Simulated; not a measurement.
Runs of the program on Sb. It takes space group R-3m (No. 166, trigonal). The conventional cell has a = 4.308 Å, b = 4.308 Å, c = 11.274 Å, α = 90.00°, β = 90.00°, γ = 120.00°. Sb (site symmetry 3m) has 3 Sb at 2.91 Å as nearest neighbours.

| task | level | potentials or basis | spin | fixed moment (μB) | cell | k mesh | cutoff (eV) | smearing | basis error allowed | other keys | moment (μB) | V0 of scaled cells (Å³/atom) | B0 (GPa) |
| --- | --- | --- | --- | --- | --- | --- | --- | --- | --- | --- | --- | --- | --- |
| relaxation of cell and atoms | PBEsol | all-electron LAPW, point nuclei | non-collinear, antiferromagnetic start | - | relaxed | 6 × 6 × 6 | - | cold 0.05 eV | 0.0005 eV/atom | - | 0.00 | - | - |
| phonons | BLYP+D3(BJ) | all-electron LAPW, inner shells corrected to Dirac's equation | collinear, ferromagnetic start | - | as given | 8 × 8 × 8 | 220 | cold 0.01 eV | 0.001 eV/atom | basis.ecutwfc = 220 | 0.00 | - | - |
| equation of state | r2SCAN-PBE | all-electron LAPW, scalar-relativistic | collinear, random start | 1.0 | as given | 8 × 8 × 8 | - | gaussian 0.01 eV | 0.001 eV/atom | - | - | 30.76 | (a) |
| equation of state | r2SCAN+D3(BJ)+ATM | all-electron LAPW, inner shells corrected to Dirac's equation | off | - | as given | 8 × 8 × 8 | - | fixed | 0.0005 eV/atom | - | - | 30.60 | 57 |

Fill in the values left out.

(a) 58.

Caveats: the program listed the state as in doubt (some runs); the cell was scaled at fixed shape and fractional positions, which overstates the stiffness of a crystal with free parameters, most of all of layers and chains (some runs); the starting moments weren't kept (some runs); pairwise dispersion overbinds metals, which lowers pressure and volume (some runs); the total moment is fixed, so each spin has its own Fermi level (some runs).

Runs at the PBE level aren't shown here.

Cost: 4 timed runs behind this took 70 s to 4.7 min of wall time each, on one thread of AMD EPYC 9R45 (Zen 5). For example: BLYP+D3(BJ) phonon run, 2.7 min; PBEsol cell relaxation (2 atoms), 3.2 min; r2SCAN-PBE equation of state (2 atoms), 4.7 min. This isn't a like-for-like benchmark. The hosts were shared, and the program was a development build.
